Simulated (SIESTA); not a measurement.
TlCl:

```
Tl Cl
1.0
     3.83400    0.00000    0.00000
     0.00000    3.83400    0.00000
     0.00000    0.00000    3.83400
Tl Cl
1 1
Cartesian
  0.0000 0.0000 0.0000
  1.9170 1.9170 1.9170
```

Base run:

- Program: SIESTA 5.4.2
- Functional: LDA
- Potentials or basis: PseudoDojo 0.4 standard (LDA files)
- Basis: DZP (energy shift 0.003 Ry; two zetas on semicore shells)
- Grid cutoff: 800 Ry
- Energy shift: 0.003 Ry
- k mesh: 7 × 7 × 7
- Occupations: fermi-dirac, width 0.05 eV
- Spin: no spin polarisation

Its results: pressure -3.1 GPa.

**Question.** The run is repeated on the same cell with these changes: functional from LDA to PBEsol; potentials or basis from PseudoDojo 0.4 standard (LDA files) to PseudoDojo 0.4 standard (PBEsol files). What comes out?

**Answer.** Pressure -1.4 GPa.

Caveats: the basis of atomic orbitals isn't converged, which shifts pressures, moduli and gaps.

Wall time of the runs with 2 atoms in the input: LDA band structure, 56 s; PBEsol band structure, 58 s. They ran on one thread of Arm Neoverse V2. Each time covers all that its run computed. The hosts were shared, so the times are rough.
